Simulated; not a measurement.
Input and command of a plane-wave DFT calculation:

```yaml
crystal:
  lattice:
    - [2.153413929, 1.2432741116, 3.5737475825]
    - [-2.153413929, 1.2432741116, 3.5737475825]
    - [0.0, -2.4865482231, 3.5737475825]
  atoms:
    - { symbol: Sn, position: [0.0, 0.0, 0.0] }
    - { symbol: Sb, position: [0.5, 0.5, 0.5] }
basis: {}
kpoints:
  mp_grid: { grid: [3, 3, 3], shift: [0.0, 0.48, 0.89] }
hamiltonian:
  xc: pbe
scf:
  occupations: { method: gaussian, width: 0.1 }
output:
  forces: true
  stress: true
  eigenvalues: true
```

```bash
dft run input.yaml --threads 1 --pin off --max-ram 1331MiB --backend cpu --events-out ev --progress --plain --runs-dir out
```

Processor: Arm Neoverse N1, 1 thread, on a host shared with other jobs.

Q: Estimate time, memory and problem size.

A: About 3.3 s on 1 thread of Arm Neoverse N1 (shared host), peak memory 0.32 GiB. It solves 19 bands at 27 k points (the mesh reduced by the symmetry that the task leaves, which can be less than the crystal's) with about 1115 plane waves, in 6 SCF iterations.
